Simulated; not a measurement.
**Cost of a DFT run on CeI4O12**

```yaml
crystal:
  lattice:
    - [9.9, 0.0, 0.0]
    - [0.0, 9.9, 0.0]
    - [0.0, 0.0, 5.32]
  atoms:
    - { symbol: Ce, position: [0.0, 0.0, 0.5] }
    - { symbol: Ce, position: [0.5, 0.5, 0.0] }
    - { symbol: I, position: [0.276, 0.998, 0.04] }
    - { symbol: I, position: [0.502, 0.776, 0.54] }
    - { symbol: I, position: [0.724, 0.002, 0.04] }
    - { symbol: I, position: [0.498, 0.224, 0.54] }
    - { symbol: I, position: [0.224, 0.502, 0.46] }
    - { symbol: I, position: [0.998, 0.724, 0.96] }
    - { symbol: I, position: [0.776, 0.498, 0.46] }
    - { symbol: I, position: [0.002, 0.276, 0.96] }
    - { symbol: O, position: [0.2, 0.94, 0.314] }
    - { symbol: O, position: [0.56, 0.7, 0.814] }
    - { symbol: O, position: [0.8, 0.06, 0.314] }
    - { symbol: O, position: [0.44, 0.3, 0.814] }
    - { symbol: O, position: [0.3, 0.56, 0.186] }
    - { symbol: O, position: [0.94, 0.8, 0.686] }
    - { symbol: O, position: [0.7, 0.44, 0.186] }
    - { symbol: O, position: [0.06, 0.2, 0.686] }
    - { symbol: O, position: [0.17, 0.92, 0.791] }
    - { symbol: O, position: [0.58, 0.67, 0.291] }
    - { symbol: O, position: [0.83, 0.08, 0.791] }
    - { symbol: O, position: [0.42, 0.33, 0.291] }
    - { symbol: O, position: [0.33, 0.58, 0.709] }
    - { symbol: O, position: [0.92, 0.83, 0.209] }
    - { symbol: O, position: [0.67, 0.42, 0.709] }
    - { symbol: O, position: [0.08, 0.17, 0.209] }
    - { symbol: O, position: [0.41, 0.875, 0.025] }
    - { symbol: O, position: [0.625, 0.91, 0.525] }
    - { symbol: O, position: [0.59, 0.125, 0.025] }
    - { symbol: O, position: [0.375, 0.09, 0.525] }
    - { symbol: O, position: [0.09, 0.625, 0.475] }
    - { symbol: O, position: [0.875, 0.59, 0.975] }
    - { symbol: O, position: [0.91, 0.375, 0.475] }
    - { symbol: O, position: [0.125, 0.41, 0.975] }
kpoints:
  mp_grid: { grid: [2, 2, 4] }
scf:
  occupations: { method: fermi_dirac, width: 0.02 }
hamiltonian:
  xc: pbe
  pseudopotentials: { kind: paw }
output:
  forces: true
  stress: true
  populations: true
  efg:
    quadrupole_moments_barn: { I: -0.68822, O: -0.02558 }
    contact_densities: true
relax:
  f_tol: 0.02
  max_steps: 60
```

```sh
dft run input.yaml --threads 1 --pin off --max-ram 3072MiB --backend cpu --events-out ev --progress --plain --runs-dir out
```

It runs on 1 thread of Arm Neoverse V2 (aarch64; 8 cores open to the job, memory cap 3.0 GiB, no GPU), a shared host with a load of 0.6 a core.

Task: How much time and memory should be set aside?

Result: About 12 min of wall time (12 min of CPU time) and 1.4 GiB. The run holds 304 valence electrons in 186 bands, about 10197 plane waves a k-point and 9 irreducible k-points, and took 66 SCF iterations, over 8 ionic steps. Times on a shared host vary by tens of per cent.
